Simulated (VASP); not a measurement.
Wanted: an ASE script for a VASP 6.6.1 run.

```yaml
Task: single point
Functional: PBE
Dispersion: D3(BJ)
Potentials_or_basis: VASP PAW PBE potentials, release 64 (Ti_sv, S)
Cutoff: 520 eV
k_mesh: 9 × 9 × 8
Occupations: fermi-dirac, width 0.05 eV
Spin: no spin polarisation
Hubbard_terms: Ti d U = 3 eV
Further_INCAR_settings: ALGO = Normal; EDIFF = 1.00e-06
```

The structure of TiS lies in POSCAR:

```
TiS
1.0
    3.2671707815      0.0000000000      0.0000000000
   -1.6335853908      2.8294528953      0.0000000000
    0.0000000000      0.0000000000      3.2170621100
Ti S
1 1
Direct
    0.6959550000      0.3717720000     -0.0106320000
   -0.0002150000     -0.0117560000      0.5046470000
```

The cell comes from a database or a generator and needn't be the stable form of this composition.

The cell isn't the ideal one: atoms moved at random, drawn with an rms of 0.1 Å.

These files were run (other wordings do the same):

run.py

```python
from ase.calculators.vasp import Vasp
from ase.dft.bandgap import bandgap
from ase.io import read

atoms = read('POSCAR')
calc = Vasp(
    directory='calc',
    xc='pbe',
    pp='PBE',
    setups='recommended',
    prec='Accurate',
    encut=520,
    ediff=1e-06,
    ismear=-1,
    sigma=0.05,
    lreal=False,
    lasph=True,
    nelm=80,
    algo='Normal',
    isif=2,
    lwave=False,
    lcharg=False,
    lmaxmix=4,
    ldautype=2,
    ldauprint=1,
    ivdw=12,
    ldau_luj={'Ti': {'L': 2, 'U': 3, 'J': 0}},
    kpts=[9, 9, 8],
    gamma=True,
)
atoms.calc = calc

print('energy (eV):', atoms.get_potential_energy())
print('free energy (eV):', atoms.get_potential_energy(force_consistent=True))
print('forces (eV/A):')
print(atoms.get_forces())
print('stress (eV/A^3, Voigt):', atoms.get_stress())
print('Fermi level (eV):', calc.get_fermi_level())
gap, top, bottom = bandgap(calc)
print('band gap (eV):', gap, 'from (spin, k, band)', top, 'to', bottom)
```

Potentials or basis: VASP PAW PBE potentials, release 64 (Ti_sv, S).

Command:

```console
$ python run.py
```

It gave:

The pressure is 0.8 GPa, the largest force is 1.647 eV/Å and the band gap on the k mesh is none (metal or under the smearing width). The dispersion energy per atom is -0.548 eV.

Caveat: U without spin polarisation on a metal has little footing; pairwise dispersion overbinds metals, which lowers pressure and volume.

Run time: 31 s on 1 thread of Intel(R) Xeon(R) 6975P-C (Granite Rapids), on a shared host, peak memory 0.25 GiB.
